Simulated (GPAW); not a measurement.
# TiAs (P6_3/mmc) in GPAW: relaxation of cell and atoms with BLYP+D3

Aim: the relaxation of cell and atoms of TiAs with BLYP+D3.

Program: GPAW 26.7.0. These are calculated values, not measurements. Logs are shortened: lines on timing, memory, paths and dates and some standing lists are left out, and cuts for length are marked. The log counts tension as positive stress, the text compression.

## 1. Starting point

It takes space group P6_3/mmc (No. 194, hexagonal). Conventional cell: a = 3.680 Å, b = 3.680 Å, c = 6.024 Å, α = 90.00°, β = 90.00°, γ = 120.00°. Around As (site symmetry -6m2) lie 6 Ti at 2.60 Å. Around Ti (site symmetry -3m) lie 6 As at 2.60 Å.

The cell is a database's computed one.

## 2. Relaxation of cell and atoms, BLYP+D3, target pressure 10 GPa, at which the enthalpy is minimised

run.py

```python
from ase.calculators.mixing import SumCalculator
from ase.filters import FrechetCellFilter
from ase.io import read, write
from ase.optimize import BFGS
from ase.units import GPa
from dftd3.ase import DFTD3
from gpaw import GPAW, PW, setup_paths

setup_paths.insert(0, '.')

atoms = read('TiAs.xyz')

calc = GPAW(mode=PW(600),
            xc='BLYP',
            kpts={'size': (6, 6, 3), 'gamma': True},
            occupations={'name': 'fermi-dirac', 'width': 0.05},
            nbands=33,
            convergence={'density': 1e-05, 'energy': 1e-05},
            eigensolver='davidson',
            maxiter=150,
            txt='gpaw.txt')
atoms.calc = SumCalculator([calc, DFTD3(method='blyp', damping='d3zero')])
opt = BFGS(FrechetCellFilter(atoms, scalar_pressure=10 * GPa), trajectory='relax.traj', logfile='-')
done = opt.run(fmax=0.05, steps=40)
calc.write('gs.gpw')
write('result.traj', atoms)
print('Converged:', done)
print('Cell:', atoms.cell.cellpar().round(4))
print('Volume:', round(atoms.get_volume(), 4))
print(atoms.get_scaled_positions().round(5))
```

TiAs.xyz

```xyz
4
Lattice="3.6801875022 0.0000000000 0.0000000000 -1.8400937511 3.1871358676 0.0000000000 0.0000000000 0.0000000000 6.0236670400" Properties=species:S:1:pos:R:3 pbc="T T T"
As    -0.0000000002      2.1247572452      1.5059167600
As     1.8400937513      1.0623786224      4.5177502800
Ti     0.0000000000      0.0000000000      0.0000000000
Ti     0.0000000000      0.0000000000      3.0118335200
```

Potentials or basis: PAW data sets generated in the run's folder for this functional, pw.

The run is started by

```bash
gpaw-setup -f BLYP As Ti
OMP_NUM_THREADS=1 python run.py
```

gpaw.txt:

```text
__  _  _
 | _ |_)|_||  |
 |__||  | ||/\| - 26.7.0

Input parameters:
  mode=PW(ecut=600.0),
  convergence={'density': 1e-05, 'energy': 1e-05},
  eigensolver=Davidson(niter=2),
  kpts=MonkhorstPack(size=(6, 6, 3), gamma=True),
  maxiter=150,
  nbands=33,
  occupations=Occupations(name='fermi-dirac', width=0.05),
  xc=XC(name='BLYP')

Diagonalizing LCAO Hamiltonian
Converting LCAO to pw mode

            As

       Tis

       Ti

Atoms  # Å, Bohr magnetons
|   | symbol |         x |        y |        z |    initial magnetic moments |
|---|--------|-----------|----------|----------|-----------------------------|
| 0 |     As | -0.000000 | 2.124757 | 1.505917 | ( 0.0000,  0.0000,  0.0000) |
| 1 |     As |  1.840094 | 1.062379 | 4.517750 | ( 0.0000,  0.0000,  0.0000) |
| 2 |     Ti |  0.000000 | 0.000000 | 0.000000 | ( 0.0000,  0.0000,  0.0000) |
| 3 |     Ti |  0.000000 | 0.000000 | 3.011834 | ( 0.0000,  0.0000,  0.0000) |

Unit cell  # Å
| periodic |         x |        y |        z |  lengths |     angles |
|----------|-----------|----------|----------|----------|------------|
|      yes |  3.680188 | 0.000000 | 0.000000 | 3.680188 |  90.000000 |
|      yes | -1.840094 | 3.187136 | 0.000000 | 3.680188 |  90.000000 |
|      yes |  0.000000 | 0.000000 | 6.023667 | 6.023667 | 120.000000 |

Number of symmetries: 12
Symmetry operations  # r_c * U_cc + t_c -> r_c
|    | kind |            matrix            |
|----|------|------------------------------|
|  0 |  σ   |  1, 1, 0,  0,-1, 0,  0, 0, 1 |
|  1 |  S6  |  1, 1, 0, -1, 0, 0,  0, 0,-1 |
|  2 |  E   |  1, 0, 0,  0, 1, 0,  0, 0, 1 |
|  3 |  C2  |  1, 0, 0, -1,-1, 0,  0, 0,-1 |
|  4 |  C2  |  0, 1, 0,  1, 0, 0,  0, 0,-1 |
|  5 |  C3  |  0, 1, 0, -1,-1, 0,  0, 0, 1 |
|  6 |  S6  |  0,-1, 0,  1, 1, 0,  0, 0,-1 |
|  7 |  σ   |  0,-1, 0, -1, 0, 0,  0, 0, 1 |
|  8 |  σ   | -1, 0, 0,  1, 1, 0,  0, 0, 1 |
|  9 |  i   | -1, 0, 0,  0,-1, 0,  0, 0,-1 |
| 10 |  C3  | -1,-1, 0,  1, 0, 0,  0, 0, 1 |
| 11 |  C2  | -1,-1, 0,  0, 1, 0,  0, 0,-1 |

BZ-sampling:
  Number of BZ points: 108
  Number of IBZ points: 17
[... 100 lines left out ...]
density mixing:
  MSR1-Mixer
  Pratt-step length: 0.05
  Maximum mixing coefficient: 0.75
  Old densities: 10
  SVD Regularization: 0.005
  Good broyden scale: 1.0
  Trust region scale: 1.0
  Backstep threshold: 4.0
  History deletion threshold: 6.0
  Fourier metric: weight=20.0, sigma=0.015

occupation numbers:
  Fermi-Dirac:
    width: 0.0500  # eV

poisson solver:
  ecut: 4800.0  # eV

xc functional:
  name: BLYP with 2 nearest neighbor stencil

convergence criteria:
[... 6 lines left out ...]
|iter     | |      energy | eigst |  dens |
|---------|-|-------------|-------|-------|
|iter:   1| |  -22.920261 | +0.12 |       |
|iter:   2| |  -22.840054 | -1.52 | -1.18 |
|iter:   3| |  -22.624066 | -1.75 | -1.22 |
|iter:   4| |  -22.626243 | -2.44 | -1.69 |
|iter:   5| |  -22.615935 | -3.09 | -1.84 |
|iter:   6| |  -22.620904 | -3.85 | -2.44 |
|iter:   7| |  -22.616539 | -4.72 | -2.27 |
|iter:   8| |  -22.616580 | -5.62 | -3.05 |
|iter:   9| |  -22.616612c| -5.51 | -3.30 |
|iter:  10| |  -22.616614c| -6.74 | -4.10 |
|iter:  11| |  -22.616614c| -7.53c| -4.49 |
|iter:  12| |  -22.616614c| -8.70c| -5.16c|

Converged in 12 steps
Energy contributions relative to reference atoms: (reference = -169491.153933)

Energy contributions:
  Kinetic:          55.924246
  Coulomb:         -51.914050
  Zero:             -0.130176
  External:          0.000000
  Xc:              -26.485948
  Entropy:          -0.021370
  Spinorbit:         0.000000
  ----------------------------
  Free energy:     -22.627299
  Extrapolated:    -22.616614

dipole moment: (-11.672030, -20.216549, -19.104584)  # |e|*Ang

Fermi level: 9.168
Eigenvalues  # (at kpt = [0.000, 0.000, 0.000])
| band index |      eig [eV] | occ [0-2] |
|------------|---------------|-----------|
|          0 |       -48.147 |     2.000 |
|        ... |               |           |
|         10 |         3.255 |     2.000 |
|         11 |         6.210 |     2.000 |
|         12 |         6.210 |     2.000 |
|         13 |         7.792 |     2.000 |
|         14 |         8.926 |     1.984 |
|         15 |         8.926 |     1.984 |
[... 13 lines left out ...]
No gap
No difference between direct/indirect transitions

Stress tensor  # eV/Ang^3
|         x |         y |         z |
|-----------|-----------|-----------|
| -0.042092 |  0.000000 |  0.000000 |
|  0.000000 | -0.042092 |  0.000000 |
|  0.000000 |  0.000000 | -0.038887 |

Forces  # eV/Ang
|        x |        y |        z |
|----------|----------|----------|
| -0.00000 | -0.00000 | -0.00003 |  # As   0
|  0.00000 |  0.00000 |  0.00003 |  # As   1
|  0.00000 |  0.00000 |  0.00000 |  # Ti   2
|  0.00000 |  0.00000 |  0.00000 |  # Ti   3

Interpolating wave functions to new cell

            As

       Tis

       Ti

Atoms  # Å, Bohr magnetons
|   | symbol |         x |        y |        z |    initial magnetic moments |
|---|--------|-----------|----------|----------|-----------------------------|
| 0 |     As | -0.000000 | 2.116112 | 1.498192 | ( 0.0000,  0.0000,  0.0000) |
| 1 |     As |  1.832606 | 1.058056 | 4.494577 | ( 0.0000,  0.0000,  0.0000) |
| 2 |     Ti | -0.000000 | 0.000000 | 0.000000 | ( 0.0000,  0.0000,  0.0000) |
| 3 |     Ti |  0.000000 | 0.000000 | 2.996384 | ( 0.0000,  0.0000,  0.0000) |

Unit cell  # Å
| periodic |         x |        y |         z |  lengths |     angles |
|----------|-----------|----------|-----------|----------|------------|
|      yes |  3.665213 | 0.000000 | -0.000000 | 3.665213 |  90.000000 |
|      yes | -1.832606 | 3.174167 |  0.000000 | 3.665213 |  90.000000 |
|      yes | -0.000000 | 0.000000 |  5.992769 | 5.992769 | 120.000000 |

Number of symmetries: 12
Symmetry operations  # r_c * U_cc + t_c -> r_c
|    | kind |            matrix            |
|----|------|------------------------------|
|  0 |  σ   |  1, 1, 0,  0,-1, 0,  0, 0, 1 |
|  1 |  S6  |  1, 1, 0, -1, 0, 0,  0, 0,-1 |
|  2 |  E   |  1, 0, 0,  0, 1, 0,  0, 0, 1 |
|  3 |  C2  |  1, 0, 0, -1,-1, 0,  0, 0,-1 |
|  4 |  C2  |  0, 1, 0,  1, 0, 0,  0, 0,-1 |
|  5 |  C3  |  0, 1, 0, -1,-1, 0,  0, 0, 1 |
|  6 |  S6  |  0,-1, 0,  1, 1, 0,  0, 0,-1 |
|  7 |  σ   |  0,-1, 0, -1, 0, 0,  0, 0, 1 |
|  8 |  σ   | -1, 0, 0,  1, 1, 0,  0, 0, 1 |
|  9 |  i   | -1, 0, 0,  0,-1, 0,  0, 0,-1 |
| 10 |  C3  | -1,-1, 0,  1, 0, 0,  0, 0, 1 |
| 11 |  C2  | -1,-1, 0,  0, 1, 0,  0, 0,-1 |

BZ-sampling:
  Number of BZ points: 108
  Number of IBZ points: 17

  Monkhorst-Pack size: [6, 6, 3]
  Monkhorst-Pack shift: [0.08333333333333333, 0.08333333333333333, 0.0]

K-points  # in reciprocal-cell coordinates
|     |                                coordinates |     weight |
|-----|--------------------------------------------|------------|
|   0 | (  0.00000000,   0.00000000,   0.00000000) | 0.00925926 |
|   1 | (  0.00000000,   0.00000000,   0.33333333) | 0.01851852 |
|   2 | (  0.16666667,   0.00000000,  -0.33333333) | 0.05555556 |
|   3 | (  0.16666667,   0.00000000,   0.00000000) | 0.05555556 |
|   4 | (  0.16666667,   0.00000000,   0.33333333) | 0.05555556 |
|   5 | (  0.33333333,  -0.16666667,   0.00000000) | 0.05555556 |
|   6 | (  0.33333333,  -0.16666667,   0.33333333) | 0.11111111 |
|   7 | (  0.33333333,   0.00000000,  -0.33333333) | 0.05555556 |
|   8 | (  0.33333333,   0.00000000,   0.00000000) | 0.05555556 |
|   9 | (  0.33333333,   0.00000000,   0.33333333) | 0.05555556 |
| ... |                                            |            |
[... 146 lines left out ...]
|        ... |               |           |
|         10 |         3.355 |     2.000 |
|         11 |         6.329 |     2.000 |
|         12 |         6.329 |     2.000 |
|         13 |         7.922 |     2.000 |
|         14 |         9.073 |     1.987 |
|         15 |         9.073 |     1.987 |
[... 8 lines left out ...]
|         24 |        13.873 |     0.000 |
|         25 |        14.538 |     0.000 |
|        ... |               |           |
|         32 |        21.009 |     0.000 |

No gap
No difference between direct/indirect transitions

Stress tensor  # eV/Ang^3
|         x |         y |         z |
|-----------|-----------|-----------|
| -0.052756 |  0.000000 | -0.000000 |
|  0.000000 | -0.052756 | -0.000000 |
| -0.000000 | -0.000000 | -0.051776 |

Forces  # eV/Ang
|       x |       y |        z |
|---------|---------|----------|
| 0.00000 | 0.00000 |  0.00002 |  # As   0
| 0.00000 | 0.00000 | -0.00002 |  # As   1
| 0.00000 | 0.00000 |  0.00000 |  # Ti   2
| 0.00000 | 0.00000 |  0.00000 |  # Ti   3

Interpolating wave functions to new cell

            As

       TiAs

       Ti

Atoms  # Å, Bohr magnetons
|   | symbol |         x |         y |        z |    initial magnetic moments |
|---|--------|-----------|-----------|----------|-----------------------------|
| 0 |     As | -0.000000 |  2.066093 | 1.453311 | ( 0.0000,  0.0000,  0.0000) |
| 1 |     As |  1.789289 |  1.033046 | 4.359927 | ( 0.0000,  0.0000,  0.0000) |
| 2 |     Ti | -0.000000 | -0.000000 | 0.000000 | ( 0.0000,  0.0000,  0.0000) |
| 3 |     Ti | -0.000000 |  0.000000 | 2.906619 | ( 0.0000,  0.0000,  0.0000) |

Unit cell  # Å
| periodic |         x |        y |        z |  lengths |     angles |
|----------|-----------|----------|----------|----------|------------|
|      yes |  3.578577 | 0.000000 | 0.000000 | 3.578577 |  90.000000 |
|      yes | -1.789289 | 3.099139 | 0.000000 | 3.578577 |  90.000000 |
|      yes |  0.000000 | 0.000000 | 5.813238 | 5.813238 | 120.000000 |

Number of symmetries: 12
Symmetry operations  # r_c * U_cc + t_c -> r_c
|    | kind |            matrix            |
|----|------|------------------------------|
|  0 |  σ   |  1, 1, 0,  0,-1, 0,  0, 0, 1 |
|  1 |  S6  |  1, 1, 0, -1, 0, 0,  0, 0,-1 |
|  2 |  E   |  1, 0, 0,  0, 1, 0,  0, 0, 1 |
|  3 |  C2  |  1, 0, 0, -1,-1, 0,  0, 0,-1 |
|  4 |  C2  |  0, 1, 0,  1, 0, 0,  0, 0,-1 |
|  5 |  C3  |  0, 1, 0, -1,-1, 0,  0, 0, 1 |
|  6 |  S6  |  0,-1, 0,  1, 1, 0,  0, 0,-1 |
|  7 |  σ   |  0,-1, 0, -1, 0, 0,  0, 0, 1 |
|  8 |  σ   | -1, 0, 0,  1, 1, 0,  0, 0, 1 |
|  9 |  i   | -1, 0, 0,  0,-1, 0,  0, 0,-1 |
| 10 |  C3  | -1,-1, 0,  1, 0, 0,  0, 0, 1 |
| 11 |  C2  | -1,-1, 0,  0, 1, 0,  0, 0,-1 |

BZ-sampling:
  Number of BZ points: 108
  Number of IBZ points: 17
[... 185 lines left out ...]
No gap
No difference between direct/indirect transitions

Stress tensor  # eV/Ang^3
|         x |         y |         z |
|-----------|-----------|-----------|
| -0.128290 |  0.000000 |  0.000000 |
|  0.000000 | -0.128290 |  0.000000 |
|  0.000000 |  0.000000 | -0.143036 |

Forces  # eV/Ang
|        x |        y |        z |
|----------|----------|----------|
|  0.00000 |  0.00000 | -0.00002 |  # As   0
| -0.00000 | -0.00000 |  0.00002 |  # As   1
|  0.00000 | -0.00000 |  0.00000 |  # Ti   2
| -0.00000 |  0.00000 |  0.00000 |  # Ti   3

Interpolating wave functions to new cell

            As

       TiAs

       Ti

Atoms  # Å, Bohr magnetons
|   | symbol |         x |         y |        z |    initial magnetic moments |
|---|--------|-----------|-----------|----------|-----------------------------|
| 0 |     As | -0.000000 |  2.071303 | 1.457605 | ( 0.0000,  0.0000,  0.0000) |
| 1 |     As |  1.793801 |  1.035651 | 4.372812 | ( 0.0000,  0.0000,  0.0000) |
| 2 |     Ti | -0.000000 | -0.000000 | 0.000000 | ( 0.0000,  0.0000,  0.0000) |
| 3 |     Ti | -0.000000 |  0.000000 | 2.915209 | ( 0.0000,  0.0000,  0.0000) |

Unit cell  # Å
| periodic |         x |        y |        z |  lengths |     angles |
|----------|-----------|----------|----------|----------|------------|
|      yes |  3.587602 | 0.000000 | 0.000000 | 3.587602 |  90.000000 |
|      yes | -1.793801 | 3.106954 | 0.000000 | 3.587602 |  90.000000 |
|      yes |  0.000000 | 0.000000 | 5.830417 | 5.830417 | 120.000000 |

Number of symmetries: 12
Symmetry operations  # r_c * U_cc + t_c -> r_c
|    | kind |            matrix            |
|----|------|------------------------------|
|  0 |  σ   |  1, 1, 0,  0,-1, 0,  0, 0, 1 |
|  1 |  S6  |  1, 1, 0, -1, 0, 0,  0, 0,-1 |
|  2 |  E   |  1, 0, 0,  0, 1, 0,  0, 0, 1 |
|  3 |  C2  |  1, 0, 0, -1,-1, 0,  0, 0,-1 |
|  4 |  C2  |  0, 1, 0,  1, 0, 0,  0, 0,-1 |
|  5 |  C3  |  0, 1, 0, -1,-1, 0,  0, 0, 1 |
|  6 |  S6  |  0,-1, 0,  1, 1, 0,  0, 0,-1 |
|  7 |  σ   |  0,-1, 0, -1, 0, 0,  0, 0, 1 |
|  8 |  σ   | -1, 0, 0,  1, 1, 0,  0, 0, 1 |
|  9 |  i   | -1, 0, 0,  0,-1, 0,  0, 0,-1 |
| 10 |  C3  | -1,-1, 0,  1, 0, 0,  0, 0, 1 |
| 11 |  C2  | -1,-1, 0,  0, 1, 0,  0, 0,-1 |

BZ-sampling:
  Number of BZ points: 108
  Number of IBZ points: 17
[... 170 lines left out ...]
|         15 |         9.867 |     1.997 |
[... 8 lines left out ...]
|         24 |        14.868 |     0.000 |
|         25 |        15.929 |     0.000 |
|        ... |               |           |
|         32 |        22.374 |     0.000 |

No gap
No difference between direct/indirect transitions

Stress tensor  # eV/Ang^3
|         x |         y |         z |
|-----------|-----------|-----------|
| -0.119476 |  0.000000 |  0.000000 |
|  0.000000 | -0.119476 |  0.000000 |
| -0.000000 |  0.000000 | -0.132542 |

Forces  # eV/Ang
|        x |        y |        z |
|----------|----------|----------|
|  0.00000 | -0.00000 |  0.00001 |  # As   0
|  0.00000 |  0.00000 | -0.00001 |  # As   1
|  0.00000 |  0.00000 |  0.00000 |  # Ti   2
| -0.00000 |  0.00000 |  0.00000 |  # Ti   3

# Writing to gs.gpw (mode='')
```

Run time: 58 s. Hardware: 1 thread of AMD EPYC 9B14 (Zen 4), shared host; peak memory 0.25 GiB.

Results:

- Free energy: -25.4609 eV
- Relaxed volume: 16.25 Å³/atom
- Relaxed cell: a = 3.588 Å, b = 3.588 Å, c = 5.830 Å, α = 90.00°, β = 90.00°, γ = 120.00°
- Space group after relaxing (to 0.05 Å): P6_3/mmc (No. 194)
- Energy change on relaxing (the enthalpy is what falls): +37.5 meV/atom
- Ionic steps: 4
- Pressure after relaxing: 9.9 GPa
- Band gap on the k mesh: none (metal or under the smearing width)
- Dispersion energy per atom: -0.826 eV

Stress tensor (GPa, compression positive):
```
10.14  0.00  0.00
 0.00 10.14  0.00
 0.00  0.00  9.52
```

The path:
| step | energy change (eV) | largest force (eV/Å) | pressure (GPa) | volume (Å³) |
| --- | --- | --- | --- | --- |
| 1 | 0.0000 | 0.0000 | -1.26 | 70.65 |
| 2 | -0.0015 | 0.0000 | 0.25 | 69.72 |
| 3 | 0.1853 | 0.0000 | 11.23 | 64.47 |
| 4 | 0.1499 | 0.0000 | 9.93 | 64.99 |

Final structure:
```
As Ti
1.0
     3.58760    0.00000    0.00000
    -1.79380    3.10695    0.00000
     0.00000    0.00000    5.83042
As Ti
2 2
Direct
  0.33333 0.66667 0.25000
  0.66667 0.33333 0.75000
  0.00000 0.00000 0.00000
  0.00000 0.00000 0.50000
```

Caveat: the real-space grid changes only in steps as the cell moves; pairwise dispersion overbinds metals, which lowers pressure and volume.
